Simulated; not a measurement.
Geometry optimisation: input, command and trajectory.

```yaml
crystal:
  lattice:
    - [7.0441548932, -2.0945444797, 0.0]
    - [7.0441548932, 2.0945444797, 0.0]
    - [-6.227909045, 0.0, 8.1425888418]
  atoms:
    - { symbol: Al, position: [0.37049554, 0.37049554, 0.59810599] }
    - { symbol: Al, position: [0.62950446, 0.62950446, 0.40189401] }
    - { symbol: Te, position: [0.58145532, 0.58145532, 0.87374735] }
    - { symbol: Te, position: [0.41854468, 0.41854468, 0.12625265] }
    - { symbol: Te, position: [0.0, 0.0, 0.0] }
    - { symbol: Te, position: [0.18147808, 0.18147808, 0.59993166] }
    - { symbol: Te, position: [0.81852192, 0.81852192, 0.40006834] }
basis:
  ecutwfc: 420
kpoints:
  mp_grid: { grid: [6, 6, 4] }
hamiltonian:
  xc: pbe
  dispersion: d3bj
scf:
  occupations: { method: gaussian, width: 0.02 }
output:
  forces: true
  stress: true
  eigenvalues: true
relax:
  adjacent_minimum: "off"
  f_tol: 0.02
  max_steps: 70
  cell: { stress_tol: 0.1 }
```

```bash
dft run input.yaml --threads 2 --pin off --max-ram 5120MiB --backend cpu --events-out ev --progress --plain --runs-dir out
```

All numbers below come from DFT PBE+D3(BJ), scalar-relativistic, plane waves, PAW.

Of 7 frames 7 are shown, positions in Å and forces in eV/Å; the SCF threshold varies from step to step. Steps run on the plane waves of an earlier cell, with a Pulay correction in the pressure. The basis is chosen afresh for the last frame, the zero of the energies, and at times for earlier ones too; energy and pressure step there, also at an unchanged geometry.

```xyz
7
Lattice="7.0442 -2.0945 0.0000 7.0442 2.0945 0.0000 -6.2279 0.0000 8.1426" Properties=species:S:1:pos:R:3:forces:R:3 pbc="T T T" step=1 free_energy_over_end_meV_per_atom=19.88 pressure_GPa=-0.89
Al    1.4947    0.0000    4.8701   -0.0435    0.0000    0.0049
Al    6.3657    0.0000    3.2725    0.0435    0.0000   -0.0049
Te    2.7501    0.0000    7.1146    0.1120    0.0000    0.0990
Te    5.1103    0.0000    1.0280   -0.1120    0.0000   -0.0990
Te    0.0000    0.0000    0.0000    0.0000    0.0000    0.0000
Te   -1.1796    0.0000    4.8850   -0.1203    0.0000    0.1332
Te    9.0400    0.0000    3.2576    0.1203    0.0000   -0.1332
7
Lattice="6.7459 -2.0278 -0.0108 6.7459 2.0278 -0.0108 -5.9767 0.0000 7.8183" Properties=species:S:1:pos:R:3:forces:R:3 pbc="T T T" step=2 free_energy_over_end_meV_per_atom=6.96 pressure_GPa=-0.15
Al    1.4543    0.0000    4.6762   -0.0116    0.0000   -0.1314
Al    6.0608    0.0000    3.1205    0.0116    0.0000    0.1314
Te    2.7982    0.0000    6.8797   -0.0733    0.0000   -0.0171
Te    4.7169    0.0000    0.9170    0.0733    0.0000    0.0171
Te    0.0000    0.0000    0.0000    0.0000    0.0000    0.0000
Te   -1.2400    0.0000    4.8281    0.3043    0.0000   -0.3019
Te    8.7551    0.0000    2.9686   -0.3043    0.0000    0.3019
7
Lattice="6.7054 -2.0688 0.0442 6.7054 2.0688 0.0442 -5.8773 0.0000 7.7814" Properties=species:S:1:pos:R:3:forces:R:3 pbc="T T T" step=3 free_energy_over_end_meV_per_atom=0.09 pressure_GPa=-0.06
Al    1.4969    0.0000    4.6911    0.0112    0.0000    0.0273
Al    6.0366    0.0000    3.1787   -0.0112    0.0000   -0.0273
Te    2.8208    0.0000    6.9061    0.0069    0.0000   -0.0159
Te    4.7128    0.0000    0.9637   -0.0069    0.0000    0.0159
Te    0.0000    0.0000    0.0000    0.0000    0.0000    0.0000
Te   -1.1755    0.0000    4.7716    0.0134    0.0000    0.0093
Te    8.7090    0.0000    3.0982   -0.0134    0.0000   -0.0093
7
Lattice="6.6972 -2.0738 0.1186 6.6972 2.0738 0.1186 -5.7840 0.0000 7.6526" Properties=species:S:1:pos:R:3:forces:R:3 pbc="T T T" step=4 free_energy_over_end_meV_per_atom=-0.26 pressure_GPa=-0.01
Al    1.5459    0.0000    4.6672   -0.0104    0.0000   -0.0470
Al    6.0645    0.0000    3.2227    0.0104    0.0000    0.0470
Te    2.9051    0.0000    6.8542    0.0045    0.0000    0.0393
Te    4.7053    0.0000    1.0357   -0.0045    0.0000   -0.0393
Te    0.0000    0.0000    0.0000    0.0000    0.0000    0.0000
Te   -1.1252    0.0000    4.7462    0.0160    0.0000   -0.0246
Te    8.7356    0.0000    3.1437   -0.0160    0.0000    0.0246
7
Lattice="6.6766 -2.0814 0.0948 6.6766 2.0814 0.0948 -5.7934 0.0000 7.6600" Properties=species:S:1:pos:R:3:forces:R:3 pbc="T T T" step=5 free_energy_over_end_meV_per_atom=-0.41 pressure_GPa=0.04
Al    1.5317    0.0000    4.6471    0.0036    0.0000    0.0201
Al    6.0282    0.0000    3.2025   -0.0036    0.0000   -0.0201
Te    2.8686    0.0000    6.8526    0.0234    0.0000   -0.0143
Te    4.6913    0.0000    0.9970   -0.0234    0.0000    0.0143
Te    0.0000    0.0000    0.0000    0.0000    0.0000    0.0000
Te   -1.1384    0.0000    4.7366   -0.0012    0.0000    0.0007
Te    8.6983    0.0000    3.1131    0.0012    0.0000   -0.0007
7
Lattice="6.6813 -2.0796 0.0952 6.6813 2.0796 0.0952 -5.7970 0.0000 7.6660" Properties=species:S:1:pos:R:3:forces:R:3 pbc="T T T" step=6 free_energy_over_end_meV_per_atom=-0.45 pressure_GPa=-0.01
Al    1.5317    0.0000    4.6564    0.0004    0.0000    0.0026
Al    6.0339    0.0000    3.2001   -0.0004    0.0000   -0.0026
Te    2.8759    0.0000    6.8566   -0.0031    0.0000    0.0027
Te    4.6897    0.0000    0.9999    0.0031    0.0000   -0.0027
Te    0.0000    0.0000    0.0000    0.0000    0.0000    0.0000
Te   -1.1387    0.0000    4.7371    0.0007    0.0000   -0.0023
Te    8.7043    0.0000    3.1194   -0.0007    0.0000    0.0023
7
Lattice="6.6813 -2.0796 0.0952 6.6813 2.0796 0.0952 -5.7970 0.0000 7.6660" Properties=species:S:1:pos:R:3:forces:R:3 pbc="T T T" step=7 free_energy_over_end_meV_per_atom=0.00 pressure_GPa=-0.02
Al    1.5317    0.0000    4.6564    0.0005    0.0000    0.0027
Al    6.0339    0.0000    3.2001   -0.0005    0.0000   -0.0027
Te    2.8759    0.0000    6.8566   -0.0030    0.0000    0.0026
Te    4.6897    0.0000    0.9999    0.0030    0.0000   -0.0026
Te    0.0000    0.0000    0.0000    0.0000    0.0000    0.0000
Te   -1.1387    0.0000    4.7371    0.0007    0.0000   -0.0023
Te    8.7043    0.0000    3.1194   -0.0007    0.0000    0.0023
```

Time: 86 s on 2 threads of AMD EPYC 7B13 (Zen 3), with other jobs on the host, peak memory 0.84 GiB.